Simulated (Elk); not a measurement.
**KCl under changes of volume**

One of the cells (28.294 Å³/atom); the others are scaled copies at fixed shape and fractional positions:

```xyz
2
Lattice="3.8392 0.0000 0.0000 0.0000 3.8392 0.0000 0.0000 0.0000 3.8392" Properties=species:S:1:pos:R:3 pbc="T T T"
K     0.0000    0.0000    0.0000
Cl    1.9196    1.9196    1.9196
```

Measurements of this composition are mostly on another form, of space group No. 225.

* Program: Elk 11.2.3 (patched build)
* Functional: LDA
* Potentials or basis: APW+lo converged
* rgkmax: 10
* k mesh: 7 × 7 × 7
* Occupations: fermi-dirac, width 0.05 eV
* Spin: no spin polarisation

```tsv
volume (Å³/atom)	energy over the lowest point (meV/atom)	gap on the mesh (eV)
26.596	0.00	4.65
27.162	8.65	4.56
27.728	18.39	4.47
28.294	29.09	4.39
28.860	40.59	4.31
29.426	52.80	4.23
29.991	?	?
```

Q: What does the run at 29.991 Å³/atom give?

A: Energy over the lowest point 65.61 meV/atom; gap on the mesh 4.16 eV.

Worked out: A Birch-Murnaghan fit of order 3 (a polynomial in V^(-2/3)) to the other rows has no minimum within the range. It gives 65.58 meV/atom at 29.991 Å³/atom, against the run's 65.61. A straight line through the other rows of the gap, of slope -4.14 eV per unit of ln V, extrapolates to 4.15 eV, against the run's 4.16.

Energies are extrapolated to zero smearing.

Caveats: an odd mesh through Γ misses points on the zone boundary, where band edges often lie.

Time and hardware: 7 timed runs behind this (LDA equation of state; inputs of 2 atoms) took 35 to 41 s of wall time each (median 39 s), on 2 threads of Arm Neoverse V2. Launch command: `OMP_NUM_THREADS=2 elk`. The hosts were shared with other jobs.
